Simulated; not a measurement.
MgZnO2:

```
Zn Mg O
1.0
     3.30570    0.00000    0.00000
    -1.65285    2.86282    0.00000
     0.00000    0.00000    5.20910
Zn Mg O
1 1 2
Cartesian
  1.6529 0.9543 0.0166
  0.0000 1.9085 2.5876
  1.6529 0.9543 2.0281
  0.0000 1.9085 4.5982
```

The cell comes from a database or a generator and needn't be the stable form of this composition.

Base run:

* Program: an electronic-structure code
* Functional: PBEsol
* Potentials or basis: all-electron LAPW, scalar-relativistic
* Cutoff: 381 eV (chosen from the basis error)
* Basis error allowed: 0.002 eV/atom
* k mesh: 9 × 9 × 5
* Occupations: fermi-dirac, width 0.05 eV
* Spin: no spin polarisation

Its results: band gap on the k mesh 1.63 eV, direct; pressure -5.1 GPa; largest force 0.170 eV/Å.

**Question.** The run is repeated on the same cell with these changes: functional from PBEsol to LDA. What comes out?

**Answer.** Band gap on the k mesh 1.65 eV, direct; pressure -9.7 GPa; largest force 0.245 eV/Å.

LDA binds more tightly than PBEsol, so the same cell stands under less pressure.

Wall-clock times with 4 atoms in the input: LDA band structure, 44 s; PBEsol band structure, 47 s. They ran on 2 threads of Intel Xeon at 2.7 GHz. Each time covers all that its run computed. The hosts were shared with other jobs. The program was a development build.
